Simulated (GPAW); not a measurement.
## BaHCl in GPAW: convergence with k mesh

Input of the first run (k mesh 2 × 2 × 1); the others differ in this setting and in those tied to it:

run.py

```python
from ase import Atoms
from ase.dft.bandgap import bandgap
from ase.io import write
from ase.units import GPa
from gpaw import GPAW, PW

atoms = Atoms(['Ba', 'Ba', 'Cl', 'Cl', 'H', 'H'],
              cell=[[4.408, 0.0, 0.0],
                    [0.0, 4.408, 0.0],
                    [0.0, 0.0, 7.202]],
              scaled_positions=[[0.5, 0.0, 0.785],
                                [0.0, 0.5, 0.215],
                                [0.5, 0.0, 0.35],
                                [0.0, 0.5, 0.65],
                                [0.5, 0.5, 0.0],
                                [0.0, 0.0, 0.0]],
              pbc=True)

calc = GPAW(mode=PW(600),
            xc='PBE',
            kpts={'size': (2, 2, 1), 'gamma': True},
            occupations={'name': 'fermi-dirac', 'width': 0.05},
            nbands=33,
            convergence={'density': 1e-05, 'energy': 1e-05},
            maxiter=100,
            txt='gpaw.txt')
atoms.calc = calc
energy = atoms.get_potential_energy()
forces = atoms.get_forces()
stress = atoms.get_stress()
calc.write('gs.gpw')
write('result.traj', atoms)
print(f'Energy: {energy:.6f} eV')
print('Forces (eV/A):')
print(forces.round(4))
print('Stress (GPa):', (stress / GPa).round(3))
print('Fermi level:', round(calc.get_fermi_level(), 4), 'eV')
print(f'Gap: {bandgap(calc)[0]:.4f} eV, direct: {bandgap(calc, direct=True)[0]:.4f} eV')
```

Potentials or basis: GPAW PAW data sets (gpaw-data 1.2.1), pw.

Run with:

```bash
$ OMP_NUM_THREADS=1 python run.py
```

Hardware: 1 thread of Arm Neoverse V2, with other jobs on the host.

Problem. The values tried are 2 × 2 × 1, 2 × 2 × 2, 3 × 3 × 2, 4 × 4 × 3, 5 × 5 × 3, 6 × 6 × 4, 7 × 7 × 4, 8 × 8 × 5, loosest first. From which on does the energy stay within 1 meV/atom of the tightest run that finished?

Solution. From 3 × 3 × 2 on.

```tsv
k mesh	energy less the tightest run, at zero smearing (meV/atom)	pressure (GPa)	largest force (eV/Å)	gap on the mesh (eV)	SCF cycles	CPU time (s)	peak memory (GiB)
2 × 2 × 1	17.05	1.22	0.083	4.246	11	11	0.18
2 × 2 × 2	-1.67	0.71	0.368	3.302	11	18	0.19
3 × 3 × 2	0.85	0.79	0.373	3.290	11	18	0.19
4 × 4 × 3	0.06	0.76	0.377	3.495	11	32	0.21
5 × 5 × 3	0.00	0.76	0.377	3.498	11	32	0.21
6 × 6 × 4	0.00	0.76	0.377	3.290	11	75	0.28
7 × 7 × 4	0.00	0.76	0.377	3.290	11	75	0.28
8 × 8 × 5	0.00	0.76	0.377	3.385	11	110	0.34
```

Against the tightest run, the pressure stays within 0.1 GPa from 2 × 2 × 2 on; the largest force stays within 0.005 eV/Å from 3 × 3 × 2 on. Not settled before the last step: the gap on the mesh (to 0.01 eV). Meshes of other sizes hit other points, so gaps and Fermi surfaces needn't settle smoothly. The tightest run that finished is the yardstick and may itself not be fully converged.

Caveat, for the tightest run too: spin-orbit coupling is left out, which moves the levels of the heavy elements; an odd mesh through Γ misses points on the zone boundary, where band edges often lie.
